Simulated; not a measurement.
GdPd3 under changes of volume

One of the cells (16.979 Å³/atom); the others are scaled copies at fixed shape and fractional positions:

```
Gd Pd
1.0
     4.08000    0.00000    0.00000
     0.00000    4.08000    0.00000
     0.00000    0.00000    4.08000
Gd Pd
1 3
Direct
  0.00000 0.00000 0.00000
  0.50000 0.50000 0.00000
  0.50000 0.00000 0.50000
  0.00000 0.50000 0.50000
```

| Item | Value |
| --- | --- |
| Program | unnamed code |
| Functional | LDA |
| Potentials or basis | built-in PAW |
| Cutoff | 420 eV (not typed: the program's choice for these potentials) |
| k mesh | 7 × 7 × 7 |
| Occupations | fermi-dirac, width 0.05 eV |
| Spin | collinear spin, ferromagnetic start |
| Starting moments | [7.0, 0.0, 0.0, 0.0] μB |

```csv
volume (Å³/atom),energy over the lowest point (meV/atom),pressure (GPa)
15.961,4.93,4.2
16.300,0.00,0.5
16.640,?,?
16.979,11.03,-5.5
17.319,25.40,-8.0
17.659,44.76,-10.2
17.998,68.53,-12.2
```

Task: What does the run at 16.640 Å³/atom give?

Result: Energy over the lowest point 2.32 meV/atom; pressure -2.7 GPa.

Worked out: A Birch-Murnaghan fit of order 3 (a polynomial in V^(-2/3)) to the other rows has its minimum at 16.36 Å³/atom with B0 = V·E''(V) = 161 GPa and B' = 4.9. It gives 2.33 meV/atom at 16.640 Å³/atom, against the run's 2.32, and -dE/dV = -2.7 GPa, against -2.7.

Energies are extrapolated to zero smearing.

Caveats: without U or exact exchange the f levels are misplaced, which can shift volumes; the PAW data sets come from PBE, with cores solved anew for the run's functional, which leaves a small shift of forces and pressure.

Run times: 7 timed runs behind this (LDA single point; inputs of 4 atoms) took 6.9 to 8.4 s of wall time each (median 7.3 s), on 2 threads of Arm Neoverse V1. Launch command: `dft run input.yaml --threads 2 --pin off --max-ram 5120MiB --backend cpu --events-out ev --progress --plain --runs-dir out`. The hosts were shared, and the program was a development build.
